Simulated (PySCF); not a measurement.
**C5H6: a look at the electrons**

Aim: take C5H6 and probe its ring current by NICS, analyse its density (charges, bond critical points, surface potential) and localise its valence orbitals.

Method: levels as typed in each script, gas phase, geometry from GFN2-xTB; program: PySCF 2.14.0.

## Step 1: The starting structure

SMILES `C1=CCC=C1`, 11 atoms, charge 0, spin multiplicity 1.

Bond lengths: C1–C2 1.339 Å, C1–C5 1.448 Å, C1–H6 1.076 Å, C2–C3 1.493 Å, C2–H7 1.075 Å, C3–C4 1.493 Å, C3–H8 1.092 Å, C3–H9 1.092 Å, C4–C5 1.339 Å, C4–H10 1.074 Å, C5–H11 1.075 Å. Angles: C2–C1–C5 109.2°, C2–C1–H6 126.9°, C5–C1–H6 123.8°, C1–C2–C3 109.4°, C1–C2–H7 127.6°, C3–C2–H7 123.0°, C2–C3–C4 102.6°, C2–C3–H8 111.9°, C2–C3–H9 111.8°, C4–C3–H8 111.9°, C4–C3–H9 111.8°, H8–C3–H9 107.0°, C3–C4–C5 109.4°, C3–C4–H10 123.0°, C5–C4–H10 127.6°, C1–C5–C4 109.2°, C1–C5–H11 123.8°, C4–C5–H11 126.9°.

As a file:

```xyz
11

C     0.9851    0.7241    0.0001
C    -0.2790    1.1654   -0.0003
C    -1.2123   -0.0001    0.0004
C    -0.2788   -1.1654   -0.0001
C     0.9853   -0.7239    0.0000
H     1.8783    1.3232    0.0006
H    -0.6171    2.1854   -0.0006
H    -1.8622   -0.0001    0.8779
H    -1.8623   -0.0001   -0.8776
H    -0.6168   -2.1854   -0.0005
H     1.8785   -1.3229   -0.0002
```

## Step 2: Ring currents (BP86/cc-pvdz)

Input file input.py:

```python
import numpy as np
from pyscf import gto, scf, dft
from pyscf.prop import nmr
from pyscf.data import nist

def solve(mol, dm0=None, hcore=None):
    mf = (dft.UKS if mol.spin else dft.RKS)(mol, xc='bp86')
    mf.grids.level = 3
    mf.conv_tol, mf.max_cycle = 1e-8, 80
    if hcore is not None:
        mf.get_hcore = lambda *args: hcore
    mf.kernel(dm0)
    if not mf.converged:
        mf = mf.newton().run(mf.mo_coeff, mf.mo_occ, max_cycle=30)
    assert mf.converged, 'SCF not converged'
    return mf

mol = gto.M(atom='''
C      0.98512     0.72407     0.00015
C     -0.27902     1.16536    -0.00033
C     -1.21227    -0.00013     0.00036
C     -0.27883    -1.16540    -0.00011
C      0.98526    -0.72391     0.00000
H      1.87829     1.32323     0.00064
H     -0.61715     2.18537    -0.00065
H     -1.86218    -0.00013     0.87793
H     -1.86229    -0.00014    -0.87762
H     -0.61676    -2.18535    -0.00053
H      1.87853    -1.32286    -0.00021
''', basis='cc-pvdz', charge=0, spin=0, verbose=4)
mf = solve(mol)
vxc = nmr.rks.get_vxc_giao  # smaller grid blocks
nmr.rks.get_vxc_giao = lambda *a, **k: vxc(*a, **{**k, 'max_memory': 300})
calc = nmr.RKS(mf)
calc.cphf = True
nuclei = calc.kernel()
mo1 = calc.mo10
# ring centres and points 1 angstrom above and below them
points = np.array([
    [0.0401, -0.0000, 0.0000],
    [0.0401, 0.0000, 1.0000],
    [0.0400, -0.0000, -1.0000],
]) / nist.BOHR
mol.atom_coord = lambda i, unit='Bohr': points[i]
idx = range(len(points))
sigma = (calc.dia(shielding_nuc=idx) + calc.para(mo10=mo1, shielding_nuc=idx)[0]) * nist.ALPHA**2 * 1e6
for p, t in zip(points, sigma):
    print('NICS at %8.4f %8.4f %8.4f  %8.2f ppm' % (*(p * nist.BOHR), -t.trace() / 3))
occ = mf.mo_coeff[:, mf.mo_occ > 0]
dm1 = np.array([mf.mo_coeff @ (2 * x) @ occ.T for x in mo1])
np.savez('result.npz', sigma=sigma, nuclei=nuclei, dm0=mf.make_rdm1(), dm1=dm1, e=mf.e_tot, eps=mf.mo_energy, occ=mf.mo_occ)
```

Launch:

```sh
> OMP_NUM_THREADS=1 python input.py
```

## Step 4: Density, bond paths and surface potential (B3LYP/def2-tzvp)

Input file input.py:

```python
import numpy as np
from pyscf import gto, scf, dft
from pyscf.scf import atom_ks, atom_hf
from scipy.linalg import block_diag

def solve(mol, dm0=None, hcore=None):
    mf = (dft.UKS if mol.spin else dft.RKS)(mol, xc='b3lyp')
    mf.grids.level = 3
    mf = mf.density_fit(auxbasis='def2-universal-jkfit')
    mf.conv_tol, mf.max_cycle = 1e-8, 80
    if hcore is not None:
        mf.get_hcore = lambda *args: hcore
    mf.kernel(dm0)
    if not mf.converged:
        mf = mf.newton().run(mf.mo_coeff, mf.mo_occ, max_cycle=30)
    assert mf.converged, 'SCF not converged'
    return mf

mol = gto.M(atom='''
C      0.98512     0.72407     0.00015
C     -0.27902     1.16536    -0.00033
C     -1.21227    -0.00013     0.00036
C     -0.27883    -1.16540    -0.00011
C      0.98526    -0.72391     0.00000
H      1.87829     1.32323     0.00064
H     -0.61715     2.18537    -0.00065
H     -1.86218    -0.00013     0.87793
H     -1.86229    -0.00014    -0.87762
H     -0.61676    -2.18535    -0.00053
H      1.87853    -1.32286    -0.00021
''', basis='def2-tzvp', charge=0, spin=0, verbose=4)
mf = solve(mol)
mf.analyze()
# spherically averaged free atoms, for the promolecule
atm = atom_ks.get_atm_nrks(mol, xc='b3lyp')
pro = block_diag(*[(atm[a[0]][2] * atm[a[0]][3]) @ atm[a[0]][2].T for a in mol._atom])
np.savez('result.npz', e=mf.e_tot, c=mf.mo_coeff, occ=mf.mo_occ, eps=mf.mo_energy, pro=pro, dip=mf.dip_moment(verbose=0), s2=mf.spin_square()[0])
```

## Step 6: Localised orbitals (PBE0/def2-tzvp)

Input file input.py:

```python
import numpy as np
from pyscf import gto, scf, dft, lo
from pyscf.data.elements import chemcore

def solve(mol, dm0=None, hcore=None):
    mf = (dft.UKS if mol.spin else dft.RKS)(mol, xc='pbe0')
    mf.grids.level = 3
    mf = mf.density_fit(auxbasis='def2-universal-jkfit')
    mf.conv_tol, mf.max_cycle = 1e-8, 80
    if hcore is not None:
        mf.get_hcore = lambda *args: hcore
    mf.kernel(dm0)
    if not mf.converged:
        mf = mf.newton().run(mf.mo_coeff, mf.mo_occ, max_cycle=30)
    assert mf.converged, 'SCF not converged'
    return mf

mol = gto.M(atom='''
C      0.98512     0.72407     0.00015
C     -0.27902     1.16536    -0.00033
C     -1.21227    -0.00013     0.00036
C     -0.27883    -1.16540    -0.00011
C      0.98526    -0.72391     0.00000
H      1.87829     1.32323     0.00064
H     -0.61715     2.18537    -0.00065
H     -1.86218    -0.00013     0.87793
H     -1.86229    -0.00014    -0.87762
H     -0.61676    -2.18535    -0.00053
H      1.87853    -1.32286    -0.00021
''', basis='def2-tzvp', charge=0, spin=0, verbose=4)
mf = solve(mol)
occ_all = mf.mo_coeff[:, mf.mo_occ > 0]
occ = occ_all[:, chemcore(mol):]
bo = lo.Boys(mol, occ)
loc = bo.kernel()
for _ in range(5):
    new, stable = bo.stability(return_status=True)
    if stable:
        break
    loc = bo.kernel(new)
fock, s = mf.get_fock(), mf.get_ovlp()
ortho = lo.orth_ao(mol, 'meta_lowdin')
labels = mol.ao_labels(fmt=None)
vir = loc[:, :0]
both = np.hstack([loc, vir])
p = (ortho.T @ s @ both) ** 2
pop = np.array([p[[l[0] == a for l in labels]].sum(0) for a in range(mol.natm)])
spd = np.array([[p[[l[0] == a and l[2][-1] == k for l in labels]].sum(0) for k in 'spd'] for a in range(mol.natm)])
eps = np.einsum('pi,pq,qi->i', both, fock, both)
for i in np.argsort(eps):
    top = np.argsort(-pop[:, i])[:3]
    print('%3d %s %9.4f Eh ' % (i + 1, 'occ' if i < loc.shape[1] else 'vir', eps[i]), '  '.join('%s%d %.3f' % (mol.atom_symbol(a), a + 1, pop[a, i]) for a in top))
np.savez('result.npz', c=both, nocc=loc.shape[1], pop=pop, spd=spd, eps=eps, e=mf.e_tot)
```

(Steps that only read results are left out.)

Q: Predict the outcome of this session. Wanted: NICS(1)zz, 5-membered ring C1/C2/C3/C4/C5; dipole moment; HOMO, LUMO.

As calculated:

| quantity | value |
| --- | --- |
| NICS(1)zz, 5-membered ring C1/C2/C3/C4/C5 (BP86/cc-pvdz) | -13.1 ppm |
| dipole moment (B3LYP/def2-tzvp) | 0.46 D |
| HOMO, LUMO (B3LYP/def2-tzvp) | -6.10, -0.69 eV |
| localised occupied orbitals above −45 eV (PBE0/def2-tzvp) | 13 |

The 5-membered ring C1/C2/C3/C4/C5 is shielded above its centre; in such a ring the values come largely from σ bonds and don't measure π aromaticity. At B3LYP/def2-tzvp: The highest Hirshfeld charge is on H8 and H9 (+0.05 e), the lowest on C3 (−0.07 e). A measured dipole moment of C5H6 is 0.419 D (NIST CCCBDB Release 22 (SRD 101), experimental dipoles); the calculated 0.46 D misses it by +0.04 D. The geometry is from GFN2-xTB, and vibration is left out. The geometry was not optimised at these levels.

**Sources of the measured values.**

For the adiabatic first ionization energy of gaseous cyclopentadiene, mass-selected threshold photoelectron spectroscopy gives $8.57\ \mathrm{eV}$, read from the strong transition that dominates the spectrum at $m/z = 66$; the molecule was a pyrolysis product in an argon-seeded beam [2]. That study finds good agreement with the known adiabatic value and assigns the ionic ground state to removal of an electron from the $1a_2$ $\pi$ orbital [2]. A reference work lists $8.56\ \mathrm{eV}$ [1].

The total electric dipole moment is given in reference works as $0.419\ \mathrm{D}$ [4] and $0.42\ \mathrm{D}$ [3], which are the same value to two figures. By symmetry it lies along the twofold axis.

A compiled structure from microwave spectroscopy, dating from 1965, has $\mathrm{C{=}C}$ double bonds of $1.342\ \text{Å}$, a single bond of $1.469\ \text{Å}$ between them, and bonds of $1.509\ \text{Å}$ to the $\mathrm{CH_2}$ carbon, where the ring angle is $102.8^\circ$ [5]. Zero-point motion tends to make bond lengths derived from rotational spectra longer than equilibrium ones, by a few thousandths of an ångström.

The electron affinity, compiled from work of 1984, is $-1.05\ \mathrm{eV}$ and refers to an unbound anion [1]. It is the least direct value to compare, because an ordinary bound-state calculation with very diffuse functions tends towards the neutral molecule and a free electron.

Sources

[1] a printed reference work, on ionization energies and electron affinities of organic molecules
[2] "Decomposition of Picolyl Radicals at High Temperature: A Mass Selective Threshold Photoelectron Spectroscopy Study" (2019, doi:10.1002/chem.201903937)
[3] a printed reference work, on calculated versus experimental dipole moments of hydrocarbons
[4] a printed reference work, on electric dipole moments of organic molecules
[5] a printed reference work, on microwave structures of aromatic five-membered ring molecules

NIST CCCBDB Release 22 (SRD 101), experimental dipoles reports, for the gas of C5H6: dipole moment 0.419 D.

Run times: 3 timed runs behind this (inputs of 11 atoms) took 13 to 15 s of wall time each, on one thread of Intel Xeon Platinum 8488C (Sapphire Rapids). The hosts were shared with other jobs.
